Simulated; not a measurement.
Crystal: ZrW2.

```
W Zr
1.0
     0.00000    3.81500    3.81500
     3.81500    0.00000    3.81500
     3.81500    3.81500    0.00000
W Zr
4 2
Direct
  0.12500 0.62500 0.12500
  0.12500 0.12500 0.62500
  0.62500 0.12500 0.12500
  0.12500 0.12500 0.12500
  0.75000 0.75000 0.75000
  0.50000 0.50000 0.50000
```

- Program: an electronic-structure code
- Task: single point
- Functional: PBE
- Potentials or basis: built-in PAW
- Cutoff: 420 eV (not typed: the program's choice for these potentials)
- k mesh: 6 × 6 × 6
- Occupations: fermi-dirac, width 0.05 eV
- Spin: no spin polarisation

On this cell: pressure 2.0 GPa; largest force zero by symmetry; band gap on the k mesh none (metal or under the smearing width).

The same run follows on a disturbed copy (atoms moved at random, drawn with an rms of 0.05 Å):

```xyz
6
Lattice="0.0000 3.8150 3.8150 3.8150 0.0000 3.8150 3.8150 3.8150 0.0000" Properties=species:S:1:pos:R:3 pbc="T T T"
W     2.8378    0.9396    2.8829
W     2.8697    2.8492    1.0076
W     0.9832    2.8210    2.8258
W     1.0066    1.0187    0.9562
Zr    5.7293    5.7300    5.6884
Zr    3.8008    3.7550    3.7947
```

Q: What does the disturbed cell give?

A: The energy (extrapolated to zero smearing) moves by +38.7 meV/atom; pressure 3.0 GPa; largest force 2.353 eV/Å; band gap on the k mesh none (metal or under the smearing width).

Forces on the atoms (eV/Å):
```
W    1.026 -0.538  0.158
W    0.989  0.670 -1.317
W   -1.073  1.283  1.453
W   -1.128 -1.892 -0.829
Zr  -0.050 -0.219  0.363
Zr   0.236  0.696  0.172
```

Stress tensor (GPa, compression positive):
```
2.94 0.03 0.07
0.03 2.89 0.24
0.07 0.24 3.03
```

Of two timed runs behind this (PBE single point; inputs of 6 atoms), the shorter needed 1.4 s of wall time and the longer 10 s, on 2 threads of Intel Xeon Platinum 8581C (Emerald Rapids). Launch command: `dft run input.yaml --threads 2 --pin off --max-ram 5120MiB --backend cpu --events-out ev --progress --plain --runs-dir out`. The hosts were shared, so the times are rough. The program was a development build.
